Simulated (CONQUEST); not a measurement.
AlN:

```
Al N
1.0
     3.11300    0.00000    0.00000
     0.00000    4.98100    0.00000
     0.00000    0.00000    5.39187
Al N
4 4
Direct
  0.00000 0.50000 0.33333
  0.50000 0.50000 0.83333
  0.00000 0.00000 0.66667
  0.50000 0.00000 0.16667
  0.00000 0.88000 0.33333
  0.50000 0.88000 0.83333
  0.00000 0.38000 0.66667
  0.50000 0.38000 0.16667
```

```yaml
Program: CONQUEST 1.3
Task: single point
Functional: PBE
Potentials_or_basis: PseudoDojo NC PBE, SZP, grid cutoff 150 Ha
k_mesh: 7 × 5 × 4
Occupations: fermi-dirac, width 0.05 eV
Spin: no spin polarisation
```

On this cell: pressure 8.9 GPa; largest force 0.151 eV/Å; band gap on the k mesh 4.87 eV.

The same run follows on a disturbed copy (atoms moved at random, drawn with an rms of 0.05 Å):

```xyz
8
Lattice="3.1130 0.0000 0.0000 0.0000 4.9810 0.0000 0.0000 0.0000 5.3919" Properties=species:S:1:pos:R:3 pbc="T T T"
Al    0.0157    2.4991    1.7925
Al    1.5722    2.4991    4.4884
Al    0.0231    4.9505    3.5745
Al    1.5796    4.9505    0.8786
N     1.5442    4.3273    4.4231
N     3.1007    4.3273    1.7272
N     1.5555    1.8684    0.8813
N     3.1120    1.8684    3.5772
```

What does the disturbed cell give?

The energy moves by +20.4 meV/atom; pressure 9.6 GPa; largest force 1.564 eV/Å; band gap on the k mesh 4.90 eV.

Forces in eV/Å, atoms in the order of the input:
```
Al  -0.247 -1.452 -0.246
Al  -0.247 -1.452 -0.246
Al  -0.652  0.167 -0.682
Al  -0.652  0.167 -0.682
N    0.639  1.186  0.795
N    0.639  1.186  0.795
N    0.250  0.106  0.138
N    0.250  0.106  0.138
```

Stress tensor (GPa, compression positive):
```
 8.95 -1.61  0.96
-1.61 14.57 -1.74
 0.96 -1.74  5.20
```

Caveats: the atomic basis is small; an odd mesh through Γ misses points on the zone boundary, where band edges often lie; the basis of atomic orbitals isn't converged, which shifts pressures, moduli and gaps.

Run times: of two timed runs behind this (PBE single point), the shorter took 62 s of wall time and the longer 75 s, on one thread of Intel Xeon Platinum 8488C (Sapphire Rapids). Launch command: `Conquest`. The hosts were shared, so the times are rough.
